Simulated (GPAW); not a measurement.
Runs of GPAW 26.7.0 on MnS. The structure is cubic, space group F-43m (No. 216). The conventional cell has a = 4.947 Å, b = 4.947 Å, c = 4.947 Å, α = 90.00°, β = 90.00°, γ = 90.00°. Mn (site symmetry -43m) has 4 S at 2.14 Å as nearest neighbours. Around S (site symmetry -43m) lie 4 Mn at 2.14 Å. The cell is a database's computed one.

| task | level | potentials or basis | band path | band points | eigensolver | pressure (GPa) | moment (μB) | V0 of scaled cells (Å³/atom) | B0 (GPa) |
| --- | --- | --- | --- | --- | --- | --- | --- | --- | --- |
| band structure | mBEEF | GPAW PAW data sets (gpaw-data 1.2.1), pw | GXWKGLUWLK,UX | 100 | - | 38.9 | 3.89 | - | - |
| equation of state | BLYP+D3 | PAW data sets generated in the run's folder for this functional, pw | - | - | davidson | - | - | 15.94 | (a) |
| band structure | AM05 | PAW data sets generated in the run's folder for this functional, pw | GXWKGLUWLK,UX | 100 | - | -2.4 | 0.26 | - | - |
| equation of state | WC | PAW data sets generated in the run's folder for this functional, pw | - | - | - | - | - | 14.93 | (b) |

Alike in all rows: spin collinear, ferromagnetic start; cell as given; k mesh 8 × 8 × 8; cutoff (eV) 600; smearing fermi-dirac 0.05 eV.

Q: Fill in the values left out.

A: (a) 125; (b) 149.

Caveats: the pressure on the cell as given is tens of GPa (some runs); the PAW data sets were made with another functional, which shifts forces and pressure a little (some runs); a cell with one magnetic atom can't hold antiferromagnetic order, which such compounds often take (some runs); the moment fell far below its start of 4 μB, so a state of higher moment may lie lower in energy (some runs).

Runs at the PBE level aren't shown here.

Wall-clock times with 2 atoms in the input: AM05 band structure, 63 s; mBEEF band structure, 2 min; BLYP+D3 equation of state, 3.7 min; WC equation of state, 5.4 min. They ran on one thread of Intel Xeon Platinum 8488C (Sapphire Rapids). The times give a sense of scale, and aren't a controlled comparison. The hosts were shared with other jobs.
